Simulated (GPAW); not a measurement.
Crystal: Nd.

```
CELL_PARAMETERS angstrom
3.65700 0.00000 0.00000
-1.82850 3.16705 0.00000
0.00000 0.00000 5.90200
ATOMIC_POSITIONS crystal
Nd 0.66667 0.33333 0.75000
Nd 0.33333 0.66667 0.25000
```

This isn't the form of Nd at room conditions, which is double hcp.

```yaml
Program: GPAW 26.7.0
Task: relaxation of cell and atoms
Functional: mBEEF
Potentials_or_basis: GPAW PAW data sets (gpaw-data 1.2.1)
Cutoff: 800 eV
Basis: pw
k_mesh: 5 × 5 × 3
Occupations: fermi-dirac, width 0.05 eV
Spin: collinear spin, ferromagnetic start
Starting_moments: "[3.0, 3.0] μB"
```

At the start: pressure 0.2 GPa; volume 34.18 Å³/atom.

Problem. How do energy, volume and symmetry change on relaxing?

Solution. Over 9 steps the energy falls by 31.9 meV/atom and the volume is 33.49 Å³/atom (-2.0 %); space group P6_3/mmc (No. 194, to 0.05 Å); moment 11.28 μB per cell.

The path:
```
step  energy change (eV)  largest force (eV/Å)  pressure (GPa)  volume (Å³)
   1              0.0000                0.0003            0.21        68.36
   2              0.0000                0.0002            0.19        68.42
   3              0.0019                0.0001           -0.26        69.74
   4              0.0020                0.0001           -0.27        69.77
   5             -0.0021                0.0006           -0.38        69.72
   6             -0.0614                0.0023           -0.55        68.61
   7             -0.0623                0.0022           -0.26        67.73
   8             -0.0586                0.0020            0.91        65.02
   9             -0.0639                0.0021            0.00        66.98
```

Final structure:
```
CELL_PARAMETERS angstrom
3.35185 0.00000 0.00000
-1.67593 2.90279 0.00000
0.00000 0.00000 6.88423
ATOMIC_POSITIONS crystal
Nd 0.66667 0.33333 0.74989
Nd 0.33333 0.66667 0.25011
```

Caveat: the k mesh is coarse (spacing up to 0.40 Å⁻¹), so the values aren't converged; one-centre terms of the f shell are cut off; the magnetic or orbital state may not be the lowest; each step starts from the last one's moments, so a moment once lost doesn't come back; the real-space grid changes only in steps as the cell moves; the PAW data sets were made with another functional, which shifts forces and pressure a little.

Cost: the mBEEF cell relaxation behind this (2 atoms in its input) needed 21 min of wall time on one thread of AMD EPYC 9R45 (Zen 5). The host was shared with other jobs, which can slow a run.
